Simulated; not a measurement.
The calculation used an electronic-structure code, DFT PBE, scalar-relativistic, plane waves, PAW. Settings: cutoff 420 eV, Γ-centred meshes spaced at most about 0.3 Å⁻¹, and about 0.25 Å⁻¹ or finer for metals (2π included), Gaussian smearing. No spin polarisation.

Each guess is relaxed in cell and atoms at zero pressure, on a coarse mesh first where it starts far from rest and then on a converged one. The steps can't lower the symmetry of the start, but it can rise. Energies are static (0 K, no zero-point motion).

Two unrelaxed guesses for InGaTe2:

A.

```yaml
crystal:
  lattice:
    - [3.60625, 0.00000, 0.00000]
    - [0.00000, 3.60625, 0.00000]
    - [0.00000, 0.00000, 8.66812]
  atoms:
    - { symbol: In, position: [0.00000, 0.00000, 0.50000] }
    - { symbol: Ga, position: [0.00000, 0.00000, 0.00000] }
    - { symbol: Te, position: [0.00000, 0.00000, 0.26360] }
    - { symbol: Te, position: [0.00000, 0.00000, 0.73640] }
```

B.

```yaml
crystal:
  lattice:
    - [-2.81445, 2.91148, 4.06227]
    - [2.81445, -2.91148, 4.06227]
    - [2.81445, 2.91148, -4.06227]
  atoms:
    - { symbol: In, position: [0.00000, 0.00000, 0.00000] }
    - { symbol: Ga, position: [0.50000, 0.00000, 0.50000] }
    - { symbol: Te, position: [0.00000, 0.50000, 0.50000] }
    - { symbol: Te, position: [0.50000, 0.50000, 0.00000] }
```

Task: Which guess leads to the lower structure, and by how much?

Result: B ends lower, by 160 meV/atom. A: P4/mmm at 28.2 Å³/atom → P4/mmm at 30.3 Å³/atom; B: Immm at 33.3 Å³/atom → I4/mmm at 29.5 Å³/atom. Counting Te atoms around Ga and In (those within 1.25 times the shortest such distance or 1.15 times the sum of covalent radii, 1.27 where that leaves under three; the shortest distance is added where it exceeds 1.18 times the sum of covalent radii), the end of A has In 2, Ga 2 from 3.1 Å and the end of B has In 4, Ga 4 from 3.1 Å. The end of B holds Te–Te chains (shortest 2.99 Å); in the end of A the shortest Te–Te distance is 3.10 Å, near bonding range too. End of A. Conventional cell: a = 3.103 Å, c = 12.607 Å. Around In lie 4 In at 3.10 Å and 2 Te at 3.23 Å; around Ga lie 2 Te at 3.08 Å and 4 Ga at 3.10 Å; Te is surrounded by 1 Ga at 3.08 Å, 4 Te at 3.10 Å and 1 In at 3.23 Å. End of B. Conventional cell: a = 6.282 Å, c = 5.979 Å. In is surrounded by 2 Ga at 2.99 Å and 4 Te at 3.14 Å; Ga is surrounded by 2 In at 2.99 Å and 4 Te at 3.14 Å; Te is surrounded by 2 Te at 2.99 Å, 2 Ga at 3.14 Å and 2 In at 3.14 Å.

Ends held by symmetry can be saddle points. Neither end is the lowest form computed: that has space group I4/mcm (No. 140), is reached from a Materials Project cell and lies 197 meV/atom below the better end. Spin–orbit coupling, which can matter for Te, is left out. Some structure types and database cells were kept out of the candidates from the start, so a known form may be missing.
